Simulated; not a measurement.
# Energy ranking of CdSe2 structures

Theory: DFT PBE, scalar-relativistic, plane waves, PAW. All cells share a 420 eV cutoff and Γ-centred k meshes spaced at most about 0.3 Å⁻¹ (about 0.25 or finer for metals, 2π included). No spin polarisation.

Energies over the elements count from the elements' standard structures at the same level, with no fitted energy shifts.

These are static total energies at zero pressure. Larger cells and other orderings weren't all tried, so the list isn't exhaustive. For metals, differences of a few meV/atom aren't resolved. Weakly bound directions are ill-defined at this level, which has no dispersion term (R3m, I4_1/amd, I4/mmm), and this can change margins and order among such cells. Kohn–Sham gaps at this level usually fall short of measured ones. The reference form of Se is held partly by dispersion forces, which this level lacks.

Invented guesses and database cells were relaxed alike, and ends that match in structure were merged. ΔE counts from the first row. Coordination counts Se atoms around Cd (those within 1.25 times the shortest such distance or 1.15 times the sum of covalent radii, 1.27 where that leaves under three; a plus sign parts nearer from farther groups). The ends were matched against large subsets of the Crystallography Open Database and the Materials Project, so a missing match doesn't prove that a structure is unreported.

```
#               reached from       type and space group  atoms  Å³/atom  coordination  ΔE (meV/atom)  gap on mesh (eV)       in databases
1   a Materials Project cell     pyrite, Pa-3 (No. 205)     12     25.5          Cd 6              0              0.70  Materials Project
2                random cell              R32 (No. 155)      6     23.7          Cd 6            268              0.00           no match
3  3R molybdenite type (R3m)              R3m (No. 160)      3     27.3          Cd 6            275              0.00           no match
4        Ga2Cu type (P4/mmm)           P4/mmm (No. 123)      3     25.2          Cd 8            295              0.00           no match
5      ThSi2 type (I4_1/amd)         I4_1/amd (No. 141)      6     24.5          Cd 8            358              0.00           no match
6                random cell           I4/mmm (No. 139)      3     24.5        Cd 8+2            386              0.00           no match
7                random cell  fluorite, Fm-3m (No. 225)      3     25.2          Cd 8            401              0.00           no match
```

The lowest: Space group Pa-3 (No. 205), cubic, a = 6.742 Å. Around Cd lie 6 Se at 2.85 Å; Se has 1 Se at 2.40 Å and 3 Cd at 2.85 Å. Its energy over the elements is −0.342 eV/atom. It lies below the elements, which doesn't yet make it stable against other compounds or structures. Materials Project cells can be hypothetical, and an observed structure of this formula, if there is one, may be missing.

```xyz
12
Lattice="6.7423 0.0000 0.0000 0.0000 6.7423 0.0000 0.0000 0.0000 6.7423" Properties=species:S:1:pos:R:3 pbc="T T T"
Cd    3.3711    3.3711    0.0000
Cd    3.3711    0.0000    3.3711
Cd    0.0000    3.3711    3.3711
Cd    0.0000    0.0000    0.0000
Se    0.6917    6.0505    2.6794
Se    6.0505    2.6794    0.6917
Se    2.6794    0.6917    6.0505
Se    4.0629    4.0629    4.0629
Se    6.0505    0.6917    4.0629
Se    0.6917    4.0629    6.0505
Se    4.0629    6.0505    0.6917
Se    2.6794    2.6794    2.6794
```

The second: Space group R32 (No. 155), trigonal, a = 6.695 Å, c = 10.977 Å. Around Cd lie 6 Se at 2.89–2.93 Å; around Se on a site of symmetry 2 lie 2 Se at 2.85 Å and 4 Cd at 2.89–2.93 Å; Se on a site of symmetry 32 is surrounded by 6 Se at 2.85 Å. Counting Se atoms around Cd, the first and the second both have Cd 6. The first holds Se–Se pairs (shortest 2.40 Å); in the second the shortest Se–Se distance is 2.85 Å, near bonding range too. Shaken at random and relaxed again, row 1 came back. Cells without such a test can be saddle points.

```yaml
crystal:
  lattice:
    - [3.34741, 1.93263, 3.65906]
    - [-3.34741, 1.93263, 3.65906]
    - [0.00000, -3.86526, 3.65906]
  atoms:
    - { symbol: Cd, position: [0.33823, 0.33823, 0.33823] }
    - { symbol: Cd, position: [0.66177, 0.66177, 0.66177] }
    - { symbol: Se, position: [0.84736, 0.15264, 0.50000] }
    - { symbol: Se, position: [0.50000, 0.84736, 0.15264] }
    - { symbol: Se, position: [0.15264, 0.50000, 0.84736] }
    - { symbol: Se, position: [0.00000, 0.00000, 0.00000] }
```

Some structure types and database cells were kept out of the candidates from the start, so a known form may be missing.
